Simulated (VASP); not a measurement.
## SnS2 (Berndtite-2T): single point with PBE

SnS2 (Berndtite-2T):

```
CELL_PARAMETERS angstrom
3.63900 0.00000 0.00000
-1.81950 3.15147 0.00000
0.00000 0.00000 5.86800
ATOMIC_POSITIONS crystal
Sn 0.00000 0.00000 0.00000
S 0.66667 0.33333 0.75000
S 0.33333 0.66667 0.25000
```

| Item | Value |
| --- | --- |
| Program | VASP 6.6.1 |
| Task | single point |
| Functional | PBE |
| Potentials or basis | VASP PAW PBE potentials, release 64 (Sn_d, S) |
| Cutoff | 520 eV |
| k mesh | 8 × 8 × 5 |
| Occupations | gaussian, width 0.05 eV |
| Spin | no spin polarisation |
| Further INCAR settings | ALGO = Normal; EDIFF = 1e-06 |

* Pressure: 4.2 GPa
* Largest force: 0.241 eV/Å
* Band gap on the k mesh: 1.48 eV, indirect (least direct gap 1.95 eV)

Forces in eV/Å, atoms in the order of the input:
```
Sn   0.000  0.000  0.000
S    0.000  0.000 -0.241
S    0.000  0.000  0.241
```

Stress tensor (GPa, compression positive):
```
4.27 0.00 0.00
0.00 4.27 0.00
0.00 0.00 3.93
```

Levels at points of the mesh, in eV from the valence-band top:
```csv
k point,band 11,band 12,band 13,band 14,band 15,band 16
"(0.00, 0.00, 0.00)",-0.36,-0.36,0.00,2.01,3.67,5.46
"(0.50, 0.00, 0.00)",-2.56,-1.04,-0.29,1.74,4.50,5.95
```

Run time: 45 s on 1 thread of Intel(R) Xeon(R) Platinum 8559C (Emerald Rapids) (shared host), peak memory 0.19 GiB.

Caveat: spin-orbit coupling is left out, which moves the levels of the heavy elements; an odd mesh through Γ misses points on the zone boundary, where band edges often lie; this functional lacks dispersion, which binds the layers, so the pressure and a relaxed spacing across them are unreliable.
